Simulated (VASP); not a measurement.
# Ge (P6_3/mmc) in VASP: notebook

The runs below take Ge through single point, with r2SCAN.

All numbers are computed with VASP 6.6.1; they aren't measurements. Logs are shortened: lines on timing, memory, paths and dates and some standing lists are left out, and cuts for length are marked.

## (1) Starting point

Symmetry: P6_3/mmc, No. 194, hexagonal system. Conventional cell: a = 3.998 Å, b = 3.998 Å, c = 6.599 Å, α = 90.00°, β = 90.00°, γ = 120.00°. Ge (site symmetry 3m) is surrounded by 4 Ge at 2.45 to 2.47 Å.

This isn't the form of Ge at room conditions, which is diamond.

## (2) Single point, r2SCAN

File INCAR:

```
SYSTEM = Ge
ADDGRID = .False.
ALGO = Normal
EDIFF = 1E-6
ENCUT = 600
ISIF = 2
ISMEAR = 0
LASPH = .True.
LCHARG = .False.
LMIXTAU = .True.
LREAL = .False.
LWAVE = .False.
METAGGA = R2SCAN
NBANDS = 36
NELM = 100
PREC = Accurate
SIGMA = 0.05
```

File KPOINTS:

```
k-points
0
Gamma
  4 4 2
  0 0 0
```

File POSCAR:

```
Ge
1.0
    3.9975858431      0.0000000000      0.0000000000
   -1.9987929216      3.4620108940      0.0000000000
    0.0000000000      0.0000000000      6.5993779500
Ge
4
Direct
    0.3333333333      0.6666666667      0.9370987500
    0.6666666667      0.3333333333      0.4370987500
    0.3333333333      0.6666666667      0.5629012500
    0.6666666667      0.3333333333      0.0629012500
```

Potentials or basis: VASP PAW PBE potentials, release 64 (Ge_d).

Command:

```bash
> cat potpaw_PBE.64/Ge_d/POTCAR > POTCAR
> mpirun -np 1 vasp_std > vasp.out
```

OUTCAR:

```text
SYSTEM = Ge
   EDIFF = 1E-6
   ENCUT = 600
   ISIF = 2
   ISMEAR = 0
   LASPH = .True.
   LREAL = .False.
   METAGGA = R2SCAN
   NELM = 100
   PREC = Accurate

 Found      8 irreducible k-points:

 Following reciprocal coordinates:
            Coordinates               Weight
  0.000000  0.000000  0.000000      1.000000
  0.250000  0.000000  0.000000      6.000000
  0.500000  0.000000  0.000000      3.000000
  0.250000  0.250000  0.000000      6.000000
  0.000000  0.000000  0.500000      1.000000
  0.250000  0.000000  0.500000      6.000000
   k-points           NKPTS =      8   k-points in BZ     NKDIM =      8   number of bands    NBANDS=     36
   number of dos      NEDOS =    301   number of ions     NIONS =      4
   total plane-waves  NPLWV =  55296
   dimension x,y,z NGX =    32 NGY =   32 NGZ =   54
   dimension x,y,z NGXF=    64 NGYF=   64 NGZF=  108
   ions per type =               4
   NGX,Y,Z   is equivalent  to a cutoff of  13.31, 13.31, 13.60 a.u.
   NGXF,Y,Z  is equivalent  to a cutoff of  26.62, 26.62, 27.21 a.u.
 SYSTEM =  Ge
   PREC   = accura    normal or accurate (medium, high low for compatibility)
   ISTART =      0    job   : 0-new  1-cont  2-samecut
   ICHARG =      2    charge: 1-file 2-atom 10-const
   ISPIN  =      1    spin polarized calculation?
   LNONCOLLINEAR =      F non collinear calculations
   LSORBIT =      F    spin-orbit coupling
   LASPH  =      T    aspherical Exc in radial PAW
   ENCUT  =  600.0 eV  44.10 Ry    6.64 a.u.   7.98  7.98 13.18*2*pi/ulx,y,z
   NELM   =    100;   NELMIN=  2; NELMDL= -5     # of ELM steps
   EDIFF  = 0.1E-05   stopping-criterion for ELM
   LREAL  =      F    real-space projection
   EDIFFG = 0.1E-04   stopping-criterion for IOM
   NSW    =      0    number of steps for IOM
   IBRION =     -1    ionic relax: 0-MD 1-quasi-New 2-CG
   NFREE  =      0    steps in history (QN), initial steepest desc. (CG)
   ISIF   =      2    stress and relaxation
   ISYM   =      2    0-nonsym 1-usesym 2-fastsym
   POTIM  = 0.5000    time-step for ionic-motion
   TEBEG  =    0.0;   TEEND  =   0.0 temperature during run
   PSTRESS=    0.0 pullay stress
   NELECT =      56.0000    total number of electrons
   NUPDOWN=      -1.0000    fix difference up-down
   EMIN   =  10.00;   EMAX   =-10.00  energy-range for DOS
   EFERMI =   0.00;   METHOD = LEGACY
   ISMEAR =     0;   SIGMA  =   0.05  broadening in eV -4-tet -1-fermi 0-gaus
   EFERMI_NEDOS =   21; number of points for ismear=-14 and -15
   IALGO  =     38    algorithm
   IMIX   =      4    mixing-type and parameters
     AMIX     =   0.40;   BMIX     =  1.00
     AMIX_MAG =   1.60;   BMIX_MAG =  1.00
  volume/ion in A,a.u.               =      22.83       154.09
  Fermi-wavevector in a.u.,A,eV,Ry     =   1.390789  2.628209 26.317650  1.934293
  Thomas-Fermi vector in A             =   2.514690
   LORBIT       =      0    0 simple, 1 ext, 2 COOP (PROOUT), +10 PAW based schemes
   METAGGA = R2SCAN    functional components
   LHFCALC =     F    Hartree Fock is set to
   AEXX    =    0.0000 exact exchange contribution
   IVDW    =     0    specifies the selected vdW correction
   LEPSILON=     F    determine dielectric tensor
   LRPA    =     F    only Hartree local field effects (RPA)
 non-spin polarized calculation
 Gauss-broadening in eV      SIGMA  =   0.05
  energy-cutoff  :      600.00
  volume of cell :       91.33
 maximum number of plane-waves:      3070
 NGX is ok and might be reduce to    32
   NGX = 15   NGY = 15   NGZ = 27

 number of electron      55.9999987 magnetization

 Free energy of the ion-electron system (eV)
  ---------------------------------------------------
  ext. energy  EPLUGINS =         0.00000000
  ---------------------------------------------------
  free energy    TOTEN  =       -55.19599610 eV

  energy without entropy =      -55.19441104  energy(sigma->0) =      -55.19520357

 E-fermi :   4.9476     XC(G=0): -10.7593

 val. band max:        4.9063557512   @ k =   0.0000   0.0000   0.0000
 cond. band min:       4.9721395708   @ k =   0.0000   0.0000   0.0000
 fundamental gap:      0.0657838196
 Fermi energy:         4.9475532430

 k-point     1 :       0.0000    0.0000    0.0000
  band No.  band energies     occupation
      1     -20.7832      2.00000
      2     -20.7832      2.00000
      3     -20.7518      2.00000
      4     -20.7418      2.00000
      5     -20.7418      2.00000
      6     -20.7386      2.00000
[... 28 lines left out ...]
     35       9.6059      0.00000
     36      11.4809      0.00000

 k-point     2 :       0.2500    0.0000    0.0000
  band No.  band energies     occupation
      1     -20.8056      2.00000
      2     -20.7898      2.00000
      3     -20.7746      2.00000
      4     -20.7552      2.00000
      5     -20.7370      2.00000
      6     -20.7092      2.00000
[... 28 lines left out ...]
     35      11.6193      0.00000
     36      11.9492      0.00000

 k-point     3 :       0.5000    0.0000    0.0000
  band No.  band energies     occupation
      1     -20.8031      2.00000
      2     -20.7965      2.00000
      3     -20.7912      2.00000
      4     -20.7623      2.00000
      5     -20.7147      2.00000
      6     -20.6961      2.00000
[... 28 lines left out ...]
     35      12.7924      0.00000
     36      13.5163      0.00000

 k-point     4 :       0.2500    0.2500    0.0000
  band No.  band energies     occupation
      1     -20.8058      2.00000
      2     -20.8042      2.00000
      3     -20.7919      2.00000
      4     -20.7776      2.00000
      5     -20.6958      2.00000
      6     -20.6770      2.00000
[... 28 lines left out ...]
     35      11.1805      0.00000
     36      12.0432      0.00000

 k-point     5 :       0.0000    0.0000    0.5000
  band No.  band energies     occupation
      1     -20.7668      2.00000
      2     -20.7668      2.00000
      3     -20.7668      2.00000
      4     -20.7668      2.00000
      5     -20.7439      2.00000
      6     -20.7439      2.00000
[... 28 lines left out ...]
     35      10.8303      0.00000
     36      10.8303      0.00000

 k-point     6 :       0.2500    0.0000    0.5000
  band No.  band energies     occupation
      1     -20.7807      2.00000
      2     -20.7807      2.00000
      3     -20.7749      2.00000
      4     -20.7749      2.00000
      5     -20.7341      2.00000
      6     -20.7341      2.00000
[... 28 lines left out ...]
     35      10.8982      0.00000
     36      10.8982      0.00000

 [... further k-points ...]

------------------------ aborting loop because EDIFF is reached ----------------------------------------

  FORCE on cell =-STRESS in cart. coord.  units (eV):
  Direction    XX          YY          ZZ          XY          YZ          ZX
  --------------------------------------------------------------------------------------
  -------------------------------------------------------------------------------------
  Total        0.4231123      0.4231123     -0.7159735     -0.0000000      0.0000000     -0.0000000
  in kB        7.4222749      7.4222749    -12.5596713     -0.0000000      0.0000000     -0.0000000
  external PRESSURE =       0.7616262 kB  Pullay stress =       0.0000000 kB

 VOLUME and BASIS-vectors are now :
 -----------------------------------------------------------------------------
  energy-cutoff  :      600.00
  volume of cell :       91.33
      direct lattice vectors                 reciprocal lattice vectors
     3.997585843  0.000000000  0.000000000     0.250150976  0.144424733  0.000000000
    -1.998792922  3.462010894  0.000000000     0.000000000  0.288849467  0.000000000
     0.000000000  0.000000000  6.599377950     0.000000000  0.000000000  0.151529433

 POSITION                                       TOTAL-FORCE (eV/Angst)
 -----------------------------------------------------------------------------------
     -0.00000      2.30801      6.18427         0.000000      0.000000      0.008613
      1.99879      1.15400      2.88458        -0.000000     -0.000000      0.008613
     -0.00000      2.30801      3.71480         0.000000     -0.000000     -0.008613
      1.99879      1.15400      0.41511        -0.000000     -0.000000     -0.008613
 -----------------------------------------------------------------------------------
    total drift:                               -0.000000      0.000000     -0.000000

  FREE ENERGIE OF THE ION-ELECTRON SYSTEM (eV)
  ---------------------------------------------------
  free  energy   TOTEN  =       -55.1959960995 eV

  energy  without entropy=      -55.1944110358  energy(sigma->0) =      -55.19520357
```

stdout:

```text
POSCAR found type information on POSCAR Ge
 POSCAR found :  1 types and       4 ions
 scaLAPACK will be used
 -----------------------------------------------------------------------------
|                                                                             |
|                                                                             |
|     You enforced a specific xc type in the INCAR file but a different       |
|     I HOPE YOU KNOW WHAT YOU ARE DOING!                                     |
|                                                                             |
 -----------------------------------------------------------------------------

 LDA part: xc-table for (None), standard interpolation
 POSCAR, INCAR and KPOINTS ok, starting setup
 FFT: planning ... GRIDC
 FFT: planning ... GRID_SOFT
 FFT: planning ... GRID
 WAVECAR not read
 entering main loop
```

Run time: 81 s. Hardware: 1 thread of Intel Xeon 6975P-C (Granite Rapids), shared host; peak memory 0.22 GiB.

The run converged, but some of its settings lie outside the range that counts as converged, so its numbers aren't taken as properties of the crystal.

What came out:

- Free energy: -55.1960 eV
- Pressure: 0.1 GPa
- Largest force: 0.009 eV/Å
- Band gap on the k mesh: 0.07 eV, direct

Caveat: the k mesh is coarse (spacing up to 0.48 Å⁻¹), so the values aren't converged; the PAW data sets were made with another functional, which shifts forces and pressure a little.

## (3) Single point, r2SCAN

Changes to INCAR since step 2:

```diff
@@ -4,3 +4,3 @@
 EDIFF = 1E-6
-ENCUT = 600
+ENCUT = 350
 ISIF = 2
```

File KPOINTS:

```
k-points
0
Gamma
  5 5 3
  0 0 0
```

POSCAR is that of step 2.

Potentials or basis: VASP PAW PBE potentials, release 64 (Ge_d).

Command:

```bash
> cat potpaw_PBE.64/Ge_d/POTCAR > POTCAR
> mpirun -np 1 vasp_std > vasp.out
```

Run time: 48 s. Hardware: 1 thread of Intel Xeon 6975P-C (Granite Rapids), shared host; peak memory 0.16 GiB.

The run converged, but some of its settings lie outside the range that counts as converged, so its numbers aren't taken as properties of the crystal.

What came out:

```
Free energy            : -55.3073 eV
Largest force          : 0.010 eV/Å
Band gap on the k mesh : 0.07 eV, direct
```

Caveat: the cutoff is under 1.25 times the usual one of these potentials, so pressure, stress and relaxed cells hold a basis-set (Pulay) error; the PAW data sets were made with another functional, which shifts forces and pressure a little; an odd mesh through Γ misses points on the zone boundary, where band edges often lie.

## (4) Single point, r2SCAN

Changes to INCAR since step 3:

```diff
@@ -4,3 +4,3 @@
 EDIFF = 1E-6
-ENCUT = 350
+ENCUT = 200
 ISIF = 2
```

File KPOINTS:

```
k-points
0
Gamma
  7 7 4
  0 0 0
```

POSCAR is that of step 3.

Command:

```bash
> cat potpaw_PBE.64/Ge_d/POTCAR > POTCAR
> mpirun -np 1 vasp_std > vasp.out
```

Wall time 68 s (1 thread of Intel Xeon 6975P-C (Granite Rapids), shared host); peak memory 0.13 GiB.

The run converged, but a check on its numbers failed (symmetry, net force, bounds or a known fault of this set-up), so they aren't taken as properties of the crystal.

Caveat: the cutoff lies under the usual one of these potentials, so the numbers hold a large basis-set error; the pressure on the cell as given is tens of GPa; the PAW data sets were made with another functional, which shifts forces and pressure a little.

## (5) Single point, r2SCAN

Changes to INCAR since step 4:

```diff
@@ -4,3 +4,3 @@
 EDIFF = 1E-6
-ENCUT = 200
+ENCUT = 400
 ISIF = 2
```

File KPOINTS:

```
k-points
0
Gamma
  5 5 3
  0 0 0
```

POSCAR is that of step 4.

Potentials or basis: VASP PAW PBE potentials, release 64 (Ge_d).

Command:

```bash
> cat potpaw_PBE.64/Ge_d/POTCAR > POTCAR
> mpirun -np 1 vasp_std > vasp.out
```

OUTCAR:

```text
SYSTEM = Ge
   EDIFF = 1E-6
   ENCUT = 400
   ISIF = 2
   ISMEAR = 0
   LASPH = .True.
   LREAL = .False.
   METAGGA = R2SCAN
   NELM = 100
   PREC = Accurate

 Found     10 irreducible k-points:

 Following reciprocal coordinates:
            Coordinates               Weight
  0.000000  0.000000  0.000000      1.000000
  0.200000  0.000000  0.000000      6.000000
  0.400000  0.000000  0.000000      6.000000
  0.200000  0.200000  0.000000      6.000000
  0.400000  0.200000  0.000000      6.000000
  0.000000  0.000000  0.333333      2.000000
[... 314 lines left out ...]
  Direction    XX          YY          ZZ          XY          YZ          ZX
  --------------------------------------------------------------------------------------
  -------------------------------------------------------------------------------------
  Total       -0.0660120     -0.0660120     -0.3856000      0.0000000      0.0000000      0.0000000
  in kB       -1.1579880     -1.1579880     -6.7642295      0.0000000      0.0000000      0.0000000
  external PRESSURE =      -3.0267352 kB  Pullay stress =       0.0000000 kB

 VOLUME and BASIS-vectors are now :
 -----------------------------------------------------------------------------
  energy-cutoff  :      400.00
  volume of cell :       91.33
      direct lattice vectors                 reciprocal lattice vectors
     3.997585843  0.000000000  0.000000000     0.250150976  0.144424733  0.000000000
    -1.998792922  3.462010894  0.000000000     0.000000000  0.288849467  0.000000000
     0.000000000  0.000000000  6.599377950     0.000000000  0.000000000  0.151529433

 POSITION                                       TOTAL-FORCE (eV/Angst)
 -----------------------------------------------------------------------------------
     -0.00000      2.30801      6.18427         0.000000      0.000000      0.001901
      1.99879      1.15400      2.88458        -0.000000     -0.000000      0.001901
     -0.00000      2.30801      3.71480         0.000000      0.000000     -0.001901
      1.99879      1.15400      0.41511        -0.000000     -0.000000     -0.001901
 -----------------------------------------------------------------------------------
    total drift:                               -0.000000      0.000000     -0.000000

  FREE ENERGIE OF THE ION-ELECTRON SYSTEM (eV)
  ---------------------------------------------------
  free  energy   TOTEN  =       -55.3010620147 eV

  energy  without entropy=      -55.3003842922  energy(sigma->0) =      -55.30072315
```

Wall time 1.7 min (1 thread of Intel Xeon 6975P-C (Granite Rapids), shared host); peak memory 0.19 GiB.

The run converged, but some of its settings lie outside the range that counts as converged, so its numbers aren't taken as properties of the crystal.

Results:

```yaml
Free_energy: -55.3011 eV
Pressure: -0.3 GPa
Band_gap_on_the_k_mesh: 0.07 eV, direct
```

Caveat: the PAW data sets were made with another functional, which shifts forces and pressure a little; an odd mesh through Γ misses points on the zone boundary, where band edges often lie.

## (6) For comparison

An earlier run on the cell as given: functional PBE; potentials or basis VASP PAW PBE potentials, release 64 (Ge_d); cutoff 520 eV; k mesh 8 × 8 × 4; occupations fermi-dirac, width 0.05 eV; no spin polarisation.

- Pressure: 2.9 GPa
- Largest force: 0.014 eV/Å
- Band gap on the k mesh: 0.12 eV, direct
